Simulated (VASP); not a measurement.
# InAs (P6_3mc) in VASP: settings compared

The runs below take InAs through band structure, with AM05, PBE, TB-mBJ.

Everything below comes from runs of VASP 6.6.1. Logs are shortened: lines on timing, memory, paths and dates and some standing lists are left out, and cuts for length are marked.

### Step 1. The structure

The structure is hexagonal, space group P6_3mc (No. 186). The conventional cell has a = 4.311 Å, b = 4.311 Å, c = 7.089 Å, α = 90.00°, β = 90.00°, γ = 120.00°. In (site symmetry 3m) is surrounded by 4 As at 2.64 to 2.65 Å. As (site symmetry 3m) is surrounded by 4 In at 2.64 to 2.65 Å.

Measurements of this composition are mostly on another form, of space group No. 216.

### Step 2. Band structure, AM05

POSCAR

```
InAs
1.0
    4.3113997005      0.0000000000      0.0000000000
   -2.1556998503      3.7337816665      0.0000000000
    0.0000000000      0.0000000000      7.0887855800
In As
2 2
Direct
    0.3333333333      0.6666666667      0.0005881400
    0.6666666667      0.3333333333      0.5005881400
    0.3333333333      0.6666666667      0.3749118600
    0.6666666667      0.3333333333      0.8749118600
```

INCAR.step1

```
  PREC = Accurate
  ENCUT = 520
  EDIFF = 1E-7
  ISMEAR = -1
  SIGMA = 0.05
  LREAL = F
  LASPH = T
  NELM = 80
  ALGO = Normal
  ISIF = 2
  LWAVE = F
  LCHARG = T
  GGA = AM
  NBANDS = 26
```

KPOINTS.step1

```
Automatic mesh
0
Gamma
  7 7 4
```

INCAR.step2

```
  PREC = Accurate
  ENCUT = 520
  EDIFF = 1E-7
  ISMEAR = 0
  SIGMA = 0.05
  LREAL = F
  LASPH = T
  NELM = 80
  ALGO = Normal
  ISIF = 2
  LWAVE = F
  LCHARG = F
  GGA = AM
  NBANDS = 26
  ICHARG = 11
```

KPOINTS.step2

```
path GMKGALHA,LM,KH
10
line-mode
reciprocal
 0.0000000000  0.0000000000  0.0000000000  G
 0.5000000000  0.0000000000  0.0000000000  M

 0.5000000000  0.0000000000  0.0000000000  M
 0.3333333333  0.3333333333  0.0000000000  K

 0.3333333333  0.3333333333  0.0000000000  K
 0.0000000000  0.0000000000  0.0000000000  G

 0.0000000000  0.0000000000  0.0000000000  G
 0.0000000000  0.0000000000  0.5000000000  A

 0.0000000000  0.0000000000  0.5000000000  A
 0.5000000000  0.0000000000  0.5000000000  L

 0.5000000000  0.0000000000  0.5000000000  L
 0.3333333333  0.3333333333  0.5000000000  H

 0.3333333333  0.3333333333  0.5000000000  H
 0.0000000000  0.0000000000  0.5000000000  A

 0.5000000000  0.0000000000  0.5000000000  L
 0.5000000000  0.0000000000  0.0000000000  M

 0.3333333333  0.3333333333  0.0000000000  K
 0.3333333333  0.3333333333  0.5000000000  H
```

Potentials or basis: VASP PAW PBE potentials, release 64 (In_d, As).

Launch:

```console
$ cat potpaw_PBE.64/In_d/POTCAR potpaw_PBE.64/As/POTCAR > POTCAR
$ cp INCAR.step1 INCAR
$ cp KPOINTS.step1 KPOINTS
$ mpirun -np 1 vasp_std > vasp.out
$ cp INCAR.step2 INCAR
$ cp KPOINTS.step2 KPOINTS
$ mpirun -np 1 vasp_std > vasp.out
```

OUTCAR:

```text
PREC = Accurate
   ENCUT = 520
   EDIFF = 1E-7
   ISMEAR = 0
   LREAL = F
   LASPH = T
   NELM = 80
   ISIF = 2
   GGA = AM
   ICHARG = 11

 ion  position               nearest neighbor table
   1  0.333  0.667  0.001-   4 2.64   4 2.64   4 2.64   3 2.65
   2  0.667  0.333  0.501-   3 2.64   3 2.64   3 2.64   4 2.65
   3  0.333  0.667  0.375-   2 2.64   2 2.64   2 2.64   1 2.65
   4  0.667  0.333  0.875-   1 2.64   1 2.64   1 2.64   2 2.65

  LATTYP: Found a hexagonal cell.
 ALAT       =     4.3113997005
 C/A-ratio  =     1.6441958697

  Lattice vectors:

 A1 = (   4.3113997005,   0.0000000000,   0.0000000000)
 A2 = (  -2.1556998503,   3.7337816665,   0.0000000000)
 A3 = (   0.0000000000,   0.0000000000,   7.0887855800)

Analysis of symmetry for initial positions (statically):
=====================================================================
 Subroutine PRICEL returns:
 Original cell was already a primitive cell.

 Routine SETGRP: Setting up the symmetry group for a
 hexagonal supercell.

 Subroutine GETGRP returns: Found 12 space group operations
 (whereof  6 operations were pure point group operations)
 out of a pool of 24 trial point group operations.

The static configuration has the point symmetry C_3v.
 The point group associated with its full space group is C_6v.

Analysis of symmetry for dynamics (positions and initial velocities):
=====================================================================
 Subroutine PRICEL returns:
 Original cell was already a primitive cell.

 Routine SETGRP: Setting up the symmetry group for a
 hexagonal supercell.

 Subroutine GETGRP returns: Found 12 space group operations
 (whereof  6 operations were pure point group operations)
 out of a pool of 24 trial point group operations.

The dynamic configuration has the point symmetry C_3v.
 The point group associated with its full space group is C_6v.

 Subroutine INISYM returns: Found 12 space group operations
 (whereof  6 operations are pure point group operations),
 and found     1 'primitive' translations

----------------------------------------------------------------------------------------

                                     Primitive cell

  volume of cell :     114.1140

  direct lattice vectors                    reciprocal lattice vectors
     4.311399700  0.000000000  0.000000000     0.231943236  0.133912490  0.000000000
    -2.155699850  3.733781667  0.000000000     0.000000000  0.267824980  0.000000000
     0.000000000  0.000000000  7.088785580     0.000000000  0.000000000  0.141067887

  length of vectors
     4.311399700  4.311399701  7.088785580     0.267824980  0.267824980  0.141067887

  position of ions in fractional coordinates (direct lattice)
     0.333333333  0.666666667  0.000588140
     0.666666667  0.333333333  0.500588140
     0.333333333  0.666666667  0.374911860
     0.666666667  0.333333333  0.874911860

  ion indices of the primitive-cell ions
   primitive index   ion index
                 1           1
                 2           2
                 3           3
                 4           4

----------------------------------------------------------------------------------------

 KPOINTS: path GMKGALHA,LM,KH

Interpolating k-points between supplied coordinates.

 Line segments in fractional coordinates (reciprocal lattice):
    0.000000  0.000000  0.000000  ...  0.500000  0.000000  0.000000
    0.500000  0.000000  0.000000  ...  0.333333  0.333333  0.000000
    0.333333  0.333333  0.000000  ...  0.000000  0.000000  0.000000
    0.000000  0.000000  0.000000  ...  0.000000  0.000000  0.500000
    0.000000  0.000000  0.500000  ...  0.500000  0.000000  0.500000
    0.500000  0.000000  0.500000  ...  0.333333  0.333333  0.500000
    0.333333  0.333333  0.500000  ...  0.000000  0.000000  0.500000
    0.500000  0.000000  0.500000  ...  0.500000  0.000000  0.000000
    0.333333  0.333333  0.000000  ...  0.333333  0.333333  0.500000

 Generated    10 points on each line segment, for a total of     90 k-points:

 Following reciprocal coordinates:
            Coordinates               Weight
  0.000000  0.000000  0.000000      0.011111
  0.055556  0.000000  0.000000      0.011111
  0.111111  0.000000  0.000000      0.011111
  0.166667  0.000000  0.000000      0.011111
  0.222222  0.000000  0.000000      0.011111
  0.277778  0.000000  0.000000      0.011111
[... 16 lines left out ...]
  0.259259  0.259259  0.000000      0.011111
  0.222222  0.222222  0.000000      0.011111
 [... further k-points ...]
   k-points           NKPTS =     90   k-points in BZ     NKDIM =     90   number of bands    NBANDS=     26
   number of dos      NEDOS =    301   number of ions     NIONS =      4
   total plane-waves  NPLWV =  55296
   dimension x,y,z NGX =    32 NGY =   32 NGZ =   54
   dimension x,y,z NGXF=    64 NGYF=   64 NGZF=  108
   ions per type =               2   2
   NGX,Y,Z   is equivalent  to a cutoff of  12.34, 12.34, 12.66 a.u.
   NGXF,Y,Z  is equivalent  to a cutoff of  24.68, 24.68, 25.33 a.u.
 SYSTEM =  unknown system
   PREC   = accura    normal or accurate (medium, high low for compatibility)
   ISTART =      0    job   : 0-new  1-cont  2-samecut
   ICHARG =     11    charge: 1-file 2-atom 10-const
   ISPIN  =      1    spin polarized calculation?
   LNONCOLLINEAR =      F non collinear calculations
   LSORBIT =      F    spin-orbit coupling
   LASPH  =      T    aspherical Exc in radial PAW
   ENCUT  =  520.0 eV  38.22 Ry    6.18 a.u.   8.02  8.02 13.18*2*pi/ulx,y,z
   NELM   =     80;   NELMIN=  2; NELMDL=  0     # of ELM steps
   EDIFF  = 0.1E-06   stopping-criterion for ELM
   LREAL  =      F    real-space projection
   EDIFFG = 0.1E-05   stopping-criterion for IOM
   NSW    =      0    number of steps for IOM
   IBRION =     -1    ionic relax: 0-MD 1-quasi-New 2-CG
   NFREE  =      0    steps in history (QN), initial steepest desc. (CG)
   ISIF   =      2    stress and relaxation
   ISYM   =      2    0-nonsym 1-usesym 2-fastsym
   POTIM  = 0.5000    time-step for ionic-motion
   TEBEG  =    0.0;   TEEND  =   0.0 temperature during run
   PSTRESS=    0.0 pullay stress
   NELECT =      36.0000    total number of electrons
   NUPDOWN=      -1.0000    fix difference up-down
   EMIN   =  10.00;   EMAX   =-10.00  energy-range for DOS
   EFERMI =   0.00;   METHOD = LEGACY
   ISMEAR =     0;   SIGMA  =   0.05  broadening in eV -4-tet -1-fermi 0-gaus
   EFERMI_NEDOS =   21; number of points for ismear=-14 and -15
   IALGO  =     38    algorithm
   IMIX   =      4    mixing-type and parameters
     AMIX     =   0.40;   BMIX     =  1.00
     AMIX_MAG =   1.60;   BMIX_MAG =  1.00
  volume/ion in A,a.u.               =      28.53       192.52
  Fermi-wavevector in a.u.,A,eV,Ry     =   1.114455  2.106015 16.898580  1.242011
  Thomas-Fermi vector in A             =   2.251050
   LORBIT       =      0    0 simple, 1 ext, 2 COOP (PROOUT), +10 PAW based schemes
   GGA     = AM    functional components
   LHFCALC =     F    Hartree Fock is set to
   AEXX    =    0.0000 exact exchange contribution
   IVDW    =     0    specifies the selected vdW correction
   LEPSILON=     F    determine dielectric tensor
   LRPA    =     F    only Hartree local field effects (RPA)
 non-spin polarized calculation
 Gauss-broadening in eV      SIGMA  =   0.05
  energy-cutoff  :      520.00
  volume of cell :      114.11
 maximum number of plane-waves:      3114

 number of electron      36.0000008 magnetization

 Free energy of the ion-electron system (eV)
  ---------------------------------------------------
  ext. energy  EPLUGINS =         0.00000000
  ---------------------------------------------------
  free energy    TOTEN  =       -14.70353254 eV

  energy without entropy =      -14.70080723  energy(sigma->0) =      -14.70216989

 E-fermi :   4.1898     XC(G=0):  -8.9771

 val. band max:        4.1774567569   @ k =   0.0000   0.0000   0.0000
 cond. band min:       4.3359406134   @ k =   0.0000   0.0000   0.0556
 fundamental gap:      0.1584838565
 Fermi energy:         4.1898063115

 k-point     1 :       0.0000    0.0000    0.0000
  band No.  band energies     occupation
      1     -10.2807      2.00000
      2     -10.1704      2.00000
      3     -10.1664      2.00000
      4     -10.1664      2.00000
      5     -10.1484      2.00000
      6     -10.1484      2.00000
[... 18 lines left out ...]
     25       9.4247      0.00000
     26      11.3641      0.00000

 k-point     2 :       0.0556    0.0000    0.0000
  band No.  band energies     occupation
      1     -10.2825      2.00000
      2     -10.1710      2.00000
      3     -10.1686      2.00000
      4     -10.1653      2.00000
      5     -10.1470      2.00000
      6     -10.1470      2.00000
[... 18 lines left out ...]
     25       9.5246      0.00000
     26      11.4375      0.00000

 k-point     3 :       0.1111    0.0000    0.0000
  band No.  band energies     occupation
      1     -10.2874      2.00000
      2     -10.1815      2.00000
      3     -10.1659      2.00000
      4     -10.1621      2.00000
      5     -10.1430      2.00000
      6     -10.1429      2.00000
[... 18 lines left out ...]
     25       9.8083      0.00000
     26      10.9310      0.00000

 k-point     4 :       0.1667    0.0000    0.0000
  band No.  band energies     occupation
      1     -10.2948      2.00000
      2     -10.1979      2.00000
      3     -10.1616      2.00000
      4     -10.1575      2.00000
      5     -10.1369      2.00000
      6     -10.1367      2.00000
[... 18 lines left out ...]
     25      10.2371      0.00000
     26      10.4662      0.00000
[... 496 lines left out ...]
      1     -10.3156      2.00000
      2     -10.2993      2.00000
      3     -10.1475      2.00000
      4     -10.1216      2.00000
      5     -10.1111      2.00000
      6     -10.1109      2.00000
[... 18 lines left out ...]
     25      10.6406      0.00000
     26      11.1745      0.00000

 k-point    23 :       0.2593    0.2593    0.0000
  band No.  band energies     occupation
      1     -10.3198      2.00000
      2     -10.2874      2.00000
      3     -10.1468      2.00000
      4     -10.1289      2.00000
      5     -10.1112      2.00000
      6     -10.1105      2.00000
[... 18 lines left out ...]
     25      10.6941      0.00000
     26      11.1956      0.00000

 k-point    24 :       0.2222    0.2222    0.0000
  band No.  band energies     occupation
      1     -10.3198      2.00000
      2     -10.2718      2.00000
      3     -10.1466      2.00000
      4     -10.1367      2.00000
      5     -10.1133      2.00000
      6     -10.1132      2.00000
[... 18 lines left out ...]
     25      10.8134      0.00000
     26      10.8371      0.00000

 [... further k-points ...]

------------------------ aborting loop because EDIFF is reached ----------------------------------------

  FORCE on cell =-STRESS in cart. coord.  units (eV):
  Direction    XX          YY          ZZ          XY          YZ          ZX
  --------------------------------------------------------------------------------------
  -------------------------------------------------------------------------------------
  Total        1.9401471      1.9401471     -0.2926931     -0.0000000      0.0000000      0.0000000
  in kB       27.2399436     27.2399436     -4.1094527     -0.0000000      0.0000000      0.0000000
  external PRESSURE =      16.7901448 kB  Pullay stress =       0.0000000 kB

 VOLUME and BASIS-vectors are now :
 -----------------------------------------------------------------------------
  energy-cutoff  :      520.00
  volume of cell :      114.11
      direct lattice vectors                 reciprocal lattice vectors
     4.311399700  0.000000000  0.000000000     0.231943236  0.133912490  0.000000000
    -2.155699850  3.733781667  0.000000000     0.000000000  0.267824980  0.000000000
     0.000000000  0.000000000  7.088785580     0.000000000  0.000000000  0.141067887

 POSITION                                       TOTAL-FORCE (eV/Angst)
 -----------------------------------------------------------------------------------
     -0.00000      2.48919      0.00417         0.000000      0.000000      0.260854
      2.15570      1.24459      3.54856        -0.000000     -0.000000      0.260854
     -0.00000      2.48919      2.65767        -0.000000     -0.000000     -0.260854
      2.15570      1.24459      6.20206         0.000000     -0.000000     -0.260854
 -----------------------------------------------------------------------------------
    total drift:                               -0.000000      0.000000     -0.067016

  FREE ENERGIE OF THE ION-ELECTRON SYSTEM (eV)
  ---------------------------------------------------
  free  energy   TOTEN  =       -14.7035325446 eV

  energy  without entropy=      -14.7008072261  energy(sigma->0) =      -14.70216989
```

Wall time 1.8 min (1 thread of Intel Xeon 6975P-C (Granite Rapids), shared host); peak memory 0.37 GiB.

What came out:

* Band gap along the path: none (metal or under the smearing width)

Levels at the corners of the path, in eV from the Fermi level:
```
point  band 14  band 15  band 16  band 17  band 18  band 19  band 20  band 21  band 22  band 23
    Γ    -1.03    -1.03    -0.39    -0.12    -0.02    -0.02     0.63     3.70     3.70     3.98
    M    -5.04    -3.39    -2.28    -1.92    -1.02     1.60     1.99     3.60     4.58     5.25
    M    -5.04    -3.39    -2.28    -1.92    -1.02     1.60     1.99     3.60     4.58     5.25
    K    -5.39    -3.72    -2.50    -2.50    -2.27     2.56     3.96     3.96     5.82     5.82
    K    -5.39    -3.72    -2.50    -2.50    -2.27     2.56     3.96     3.96     5.82     5.82
    Γ    -1.03    -1.03    -0.39    -0.12    -0.02    -0.02     0.63     3.70     3.70     3.98
    Γ    -1.03    -1.03    -0.39    -0.12    -0.02    -0.02     0.63     3.70     3.70     3.98
    A    -3.76    -0.58    -0.58    -0.58    -0.58     1.16     1.16     4.34     4.34     4.34
    A    -3.76    -0.58    -0.58    -0.58    -0.58     1.16     1.16     4.34     4.34     4.34
    L    -5.72    -1.84    -1.84    -1.74    -1.74     1.35     1.35     3.10     3.10     6.39
    L    -5.72    -1.84    -1.84    -1.74    -1.74     1.35     1.35     3.10     3.10     6.39
    H    -5.71    -3.12    -3.12    -1.46    -1.46     2.05     2.05     4.57     4.57     5.42
    H    -5.71    -3.12    -3.12    -1.46    -1.46     2.05     2.05     4.57     4.57     5.42
    A    -3.76    -0.58    -0.58    -0.58    -0.58     1.16     1.16     4.34     4.34     4.34
    L    -5.72    -1.84    -1.84    -1.74    -1.74     1.35     1.35     3.10     3.10     6.39
    M    -5.04    -3.39    -2.28    -1.92    -1.02     1.60     1.99     3.60     4.58     5.25
    K    -5.39    -3.72    -2.50    -2.50    -2.27     2.56     3.96     3.96     5.82     5.82
    H    -5.71    -3.12    -3.12    -1.46    -1.46     2.05     2.05     4.57     4.57     5.42
```

Caveat: the log is that of the step along the path at fixed density, whose energy, stress, charges and moments have no meaning; the PAW data sets were made with another functional, which shifts forces and pressure a little; spin-orbit coupling is left out, which moves the levels of the heavy elements; this crystal is a semiconductor, whose small gap the functional closes, so the metal is an error of the method.

(Part 1 of 2 ends here.)
